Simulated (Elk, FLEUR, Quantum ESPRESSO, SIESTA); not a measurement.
**CdTe: programs and potentials compared**

```xyz
2
Lattice="0.0000 3.2050 3.2050 3.2050 0.0000 3.2050 3.2050 3.2050 0.0000" Properties=species:S:1:pos:R:3 pbc="T T T"
Te    4.8075    4.8075    4.8075
Cd    0.0000    0.0000    0.0000
```

Alike in all runs: task equation of state; functional LDA; k mesh 7 × 7 × 7; occupations fermi-dirac, width 0.05 eV; no spin polarisation; no spin-orbit coupling. LDA stands for any of its common fits.

```tsv
program and potentials	plane-wave cutoff (eV)	notes	equilibrium volume (Å³/atom)	bulk modulus (GPa)
SIESTA, files PseudoDojo sr-lda-0.4.1-standard, DZP (energy shift 0.003 Ry; two zetas on semicore shells)	-	atomic basis	32.77	50.2
Quantum ESPRESSO, GBRV 1.5 LDA	612	-	33.16	46.5
Elk, all-electron APW+lo, large basis	-	-	32.92	46.2
FLEUR, all-electron, FLAPW	-	-	32.89	46.5
```

The equilibrium volume spans 32.77 (SIESTA, files PseudoDojo sr-lda-0.4.1-standard, DZP (energy shift 0.003 Ry; two zetas on semicore shells)) to 33.16 Å³/atom (Quantum ESPRESSO, GBRV 1.5 LDA), with all-electron results at 32.89 to 32.92. The bulk modulus spans 46.2 (Elk, all-electron APW+lo, large basis) to 50.2 GPa (SIESTA, files PseudoDojo sr-lda-0.4.1-standard, DZP (energy shift 0.003 Ry; two zetas on semicore shells)), with all-electron results at 46.2 to 46.5. Rows in atomic bases carry the error of their basis and grid, which can be large.

The functional is the same throughout but for its coding, so the spread measures potentials, basis and numerics; runs on potential files found faulty are left out.

Wall time of the runs with 2 atoms in the input, where recorded: LDA equation of state in Quantum ESPRESSO, 72 s on 2 MPI ranks of Arm Neoverse V2. The hosts were shared with other jobs. Quantum ESPRESSO was version 7.5.
